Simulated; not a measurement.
Two states of SiNi2O4

```
CELL_PARAMETERS angstrom
0.00000 4.10235 4.10235
4.10235 0.00000 4.10235
4.10235 4.10235 0.00000
ATOMIC_POSITIONS crystal
Ni 0.62500 0.62500 0.62500
Ni 0.12500 0.62500 0.62500
Ni 0.62500 0.62500 0.12500
Ni 0.62500 0.12500 0.62500
Si 0.00000 0.00000 0.00000
Si 0.25000 0.25000 0.25000
O 0.36850 0.36850 0.36850
O 0.35550 0.88150 0.88150
O 0.36850 0.36850 0.89450
O 0.88150 0.35550 0.88150
O 0.89450 0.36850 0.36850
O 0.88150 0.88150 0.88150
O 0.36850 0.89450 0.36850
O 0.88150 0.88150 0.35550
```

The numbers come from plane-wave PAW DFT: PBE, with U_eff = 3.88 eV on Ni d (all-electron-ortho-atomic projectors), 420 eV, 5×5×5 Γ-centred k points, fermi-dirac occupations (width 0.1 eV). Nothing was relaxed.

State A: Ni1 up, Ni2 up, Ni3 up, Ni4 up (collinear spin). State B: Ni1 up, Ni2 up, Ni3 up, Ni4 down (collinear spin).

Problem. Compare the two self-consistent states.

Solution. State A is lower by 1.6 meV an atom at zero smearing.

| state | free energy (meV/atom) | largest moment in a small sphere (μB) | net moment (μB/cell) | gap on mesh (eV) | pressure (GPa) | largest force (eV/Å) |
| --- | --- | --- | --- | --- | --- | --- |
| A | 0.0 | 1.67 | 8.00 | 2.50 | -4.2 | 0.13 |
| B | 1.6 | 1.68 | 4.00 | 2.49 | -4.2 | 0.13 |

Origin: a database entry at a rescaled volume. Caveats: gaps of Fe, Co and Ni magnets come out low on these datasets; an odd or shifted mesh can miss the band edges, so this level's true gap may be smaller.

Of two timed runs behind this (inputs of 14 atoms), the shorter took 96 s of wall time and the longer 99 s, on 2 threads (processor not recorded). The program was a development build.
